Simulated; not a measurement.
All cells below were computed with PBE (plane-wave PAW, no spin polarisation, atoms fixed as given).

Question: Rank them by band gap on the k mesh, smallest first (a metal counts as zero).
A.
SrMg2Bi2 (420 eV, 8×8×5 mesh on the cell that ran, as a rule the primitive one, fermi-dirac 0.1 eV)
```cif
data_structure
_symmetry_space_group_name_H-M 'P-3m1'
_symmetry_Int_Tables_number 164
_cell_length_a 4.8612
_cell_length_b 4.8612
_cell_length_c 7.8741
_cell_angle_alpha 90.000
_cell_angle_beta 90.000
_cell_angle_gamma 120.000
_cell_volume 161.15
loop_
_atom_site_label
_atom_site_type_symbol
_atom_site_symmetry_multiplicity
_atom_site_Wyckoff_symbol
_atom_site_fract_x
_atom_site_fract_y
_atom_site_fract_z
_atom_site_occupancy
Sr1 Sr 1 a 0.00000 0.00000 0.00000 1
Mg1 Mg 2 d 0.33333 0.66667 0.63010 1
Bi1 Bi 2 d 0.33333 0.66667 0.24130 1
```
B.
SrHg (420 eV, 7×7×7 mesh on the cell that ran, as a rule the primitive one, fermi-dirac 0.1 eV)
```cif
data_structure
_symmetry_space_group_name_H-M 'Fd-3m:1'
_symmetry_Int_Tables_number 227
_cell_length_a 8.0391
_cell_length_b 8.0391
_cell_length_c 8.0391
_cell_angle_alpha 90.000
_cell_angle_beta 90.000
_cell_angle_gamma 90.000
_cell_volume 519.55
loop_
_atom_site_label
_atom_site_type_symbol
_atom_site_symmetry_multiplicity
_atom_site_Wyckoff_symbol
_atom_site_fract_x
_atom_site_fract_y
_atom_site_fract_z
_atom_site_occupancy
Hg1 Hg 8 a 0.50000 0.00000 0.50000 1
Sr1 Sr 8 b 0.00000 0.00000 0.50000 1
```
C.
CdI2 (420 eV, 7×7×2 mesh on the cell that ran, as a rule the primitive one, fermi-dirac 0.0335 eV)
```cif
data_structure
_symmetry_space_group_name_H-M 'P6_3mc'
_symmetry_Int_Tables_number 186
_cell_length_a 4.2996
_cell_length_b 4.2996
_cell_length_c 13.8620
_cell_angle_alpha 90.000
_cell_angle_beta 90.000
_cell_angle_gamma 120.000
_cell_volume 221.92
loop_
_atom_site_label
_atom_site_type_symbol
_atom_site_symmetry_multiplicity
_atom_site_Wyckoff_symbol
_atom_site_fract_x
_atom_site_fract_y
_atom_site_fract_z
_atom_site_occupancy
Cd1 Cd 2 b 0.33333 0.66667 0.00000 1
I1 I 2 b 0.33333 0.66667 0.37500 1
I2 I 2 a 0.00000 0.00000 0.62500 1
```

Answer: B (metal), A (0.42 eV), C (2.29 eV).

Origins: SrMg2Bi2, a known structure type with other elements, at an estimated volume; CdI2, a database entry at a rescaled volume; SrHg, a known structure type with other elements, at an estimated volume. Caveats for one or more cells: no spin-orbit coupling, which can shift this gap by tenths of an eV.

Timing: 3 timed runs behind this (inputs of 4 to 6 atoms) needed 45 s to 2.1 min of wall time each, on one thread (processor not recorded). The program was a development build.
